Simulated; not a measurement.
## ScPt₃: zone-centre modes under pressure

ScPt₃, Pm-3m, a = 3.954 Å. The structure is a COD entry; whether it is the stable form wasn't checked. The program: PBEsol, PAW, 420 eV, Γ-centred 10×10×10 mesh on 4 atoms, Fermi-Dirac smearing 0.15 eV; no spin polarisation. Cell and atoms are relaxed at each pressure with the symmetry kept; optical modes at Γ by linear response, in cm⁻¹, matched by rank (the highest 3 distinct ones).

```tsv
P (GPa)	V (Å³/atom)	ω1	ω2	ω3
0	15.451	125.4	161.0	233.2
5	15.129	131.8	169.6	245.3
15	14.587	?	?	?
```

Task: Get each mode's Grüneisen parameter γ = −d ln ω/d ln V from the other rows and predict the missing frequencies.

Result: ln(V/V0) = 0.0000, -0.0211, -0.0575; a line through ln(ω/ω0) of the 2 known rows gives ω1: γ = 2.359, predicted 143.6, computed 142.8; ω2: γ = 2.466, predicted 185.5, computed 184.9; ω3: γ = 2.397, predicted 267.7, computed 266.6. The worst miss is 0.6 %, or 5 % of the shift under pressure, so a constant γ serves at that level. In a metal these frequencies hang on the mesh and smearing.

The mesh isn't the same in all rows (10×10×10, 12×12×12). Spin–orbit coupling is left out, which can shift energies with elements as heavy as these.

Timing: 3 timed runs behind this (PBEsol phonon) took 3.9 to 10 min of wall time each, on one thread of Arm Neoverse V1. Launch command: `dft run input.yaml --threads 1 --pin off --max-ram 3072MiB --backend cpu --events-out ev --progress --plain --runs-dir out`. The hosts were shared with other jobs. The program was a development build.
